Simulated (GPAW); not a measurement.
Crystal: Cr3As.

```
CELL_PARAMETERS angstrom
0.00000 2.88728 2.88728
2.88728 0.00000 2.88728
2.88728 2.88728 0.00000
ATOMIC_POSITIONS crystal
As 0.00000 0.00000 0.00000
Cr 0.50000 0.50000 0.50000
Cr 0.75000 0.75000 0.75000
Cr 0.25000 0.25000 0.25000
```

The cell comes from a database or a generator and needn't be the stable form of this composition.

Base run:

| Quantity | Value |
| --- | --- |
| Program | GPAW 26.7.0 |
| Functional | PBEsol |
| Potentials or basis | PAW data sets generated in the run's folder for this functional |
| Cutoff | 600 eV |
| Basis | pw |
| k mesh | 8 × 8 × 8 |
| Occupations | fermi-dirac, width 0.05 eV |
| Spin | collinear spin, ferromagnetic start |
| Starting moments | [0.0, 3.0, 3.0, 3.0] μB |
| Hubbard terms | Cr d U = 6 eV |

Its results: pressure 79.6 GPa; net moment 13.51 μB per cell; site moments As -0.11; Cr +4.10, +3.96 μB.

After a change of settings the same cell gave: pressure 84.6 GPa; net moment 14.08 μB per cell; site moments As -0.11; Cr +4.25, +4.13 μB. Which change was it?
A. hubbard terms from Cr d U = 6 eV to Cr d U = 3 eV
B. hubbard terms from Cr d U = 6 eV to none
C. hubbard terms from Cr d U = 6 eV to Cr d U = 8 eV

C.

Caveats: the pressure on the cell as given is tens of GPa; only a ferromagnetic start was run, and an antiferromagnetic order may lie lower in energy; the U is typed as a test and isn't derived for this compound.

Wall times with 4 atoms in the input: PBEsol+U band structure (5 runs), 1.7 to 1.8 min each; PBEsol band structure, 6.5 min. They ran on one thread of AMD EPYC 9R45 (Zen 5). Each time covers all that its run computed. The hosts were shared with other jobs, which can slow a run.
